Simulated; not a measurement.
A crystal relaxed with r2SCAN has space group P6_3/mmc (No. 194) and a = 4.352 Å, c = 7.773 Å.

```csv
atom,site,x,y,z
Li,2b,0.0000,0.0000,0.2500
Li,4f,0.3333,0.6667,0.5847
Xx,2c,0.3333,0.6667,0.2500
```

r2SCAN gives an indirect gap of 1.05 eV, from Γ to K; the least direct gap is 2.38 eV at Γ. The HSE06 gap is indirect, 1.17 eV (Γ to K), below the direct gap of 2.50 eV at Γ. With PBE the valence top lies at Γ and the conduction bottom at K, 0.64 eV higher; the smallest vertical gap, at Γ, is 1.80 eV. Meshes: r2SCAN 12×12×4, HSE06 6×6×2, PBE 12×12×4. r2SCAN's ε∞ is 6.5 in all directions.

**Question.** Which element is Xx?
A. Bi
B. As
C. P
D. Sb

**Answer.** B. Xx is As: Li₃As (P6_3/mmc) from a database of computed structures. Li has 3 As at 2.51 Å; Li has 1 Li at 2.57 Å and 4 As at 2.60–2.82 Å; As has 11 Li at 2.51–2.82 Å.

Spin-unpolarised throughout; all numbers are computed.

Spin-orbit coupling is left out.

The meshes of the hybrids are coarse, so their gaps aren't converged to the digits shown.

Cost: 8 timed runs behind this (inputs of 8 atoms) needed 11 s to 4.2 min of wall time each (median 19 s), on 2 threads of AMD EPYC 7R13 (Zen 3), plus one NVIDIA H100 GPU for 2 of the runs. The hosts were shared with other jobs. The program was a development build.
